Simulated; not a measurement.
The system is Fe2B.

```
Fe B
1.0
    -2.54950    2.54950    2.12000
     2.54950   -2.54950    2.12000
     2.54950    2.54950   -2.12000
Fe B
4 2
Direct
  0.66700 0.83300 0.50000
  0.83300 0.33300 0.16600
  0.33300 0.16700 0.50000
  0.16700 0.66700 0.83400
  0.25000 0.25000 0.00000
  0.75000 0.75000 0.00000
```

* Program: an electronic-structure code
* Task: relaxation of cell and atoms
* Functional: PBEsol
* Potentials or basis: built-in PAW
* Cutoff: 420 eV (not typed: the program's choice for these potentials)
* k mesh: 8 × 8 × 8
* Occupations: fermi-dirac, width 0.05 eV
* Spin: collinear spin, ferromagnetic start
* Starting moments: [3.0, 3.0, 3.0, 3.0, 0.0, 0.0] μB

At the start: volume 9.19 Å³/atom.

How do energy, volume and symmetry change on relaxing?

It ends after 8 steps and the volume is 8.60 Å³/atom (-6.4 %); space group I4/mcm (No. 140, to 0.05 Å); moment 6.49 μB per cell.

Step by step:
```csv
step,energy change (eV),largest force (eV/Å),volume (Å³)
1,0.0000,0.0168,55.12
2,-0.1258,0.0203,53.32
3,-0.1667,0.0203,51.56
4,-0.1670,0.0092,51.63
5,-0.1670,0.0013,51.62
6,-0.1644,0.0011,51.62
7,-0.1644,0.0002,51.61
8,-0.1644,0.0002,51.61
```

Final structure:
```
CELL_PARAMETERS angstrom
-2.49211 2.49211 2.07747
2.49211 -2.49211 2.07747
2.49211 2.49211 -2.07747
ATOMIC_POSITIONS crystal
Fe 0.66535 0.83465 0.50000
Fe 0.83465 0.33465 0.16931
Fe 0.33465 0.16535 0.50000
Fe 0.16535 0.66535 0.83069
B 0.25000 0.25000 0.00000
B 0.75000 0.75000 0.00000
```

Caveat: the plane-wave basis is chosen anew once the cell has moved, so the energies of steps on either side of that aren't comparable; the PAW data sets come from PBE, with cores solved anew for the run's functional, which leaves a small shift of forces and pressure.

The PBEsol cell relaxation behind this (6 atoms in its input) needed 83 s of wall time on 2 threads of Intel Xeon Platinum 8259CL (Skylake/Cascade Lake), with a peak memory of 0.61 GiB. Launch command: `dft run input.yaml --threads 2 --pin off --max-ram 5632MiB --backend cpu --events-out ev --progress --plain --runs-dir out`. The host was shared, and the program was a development build.
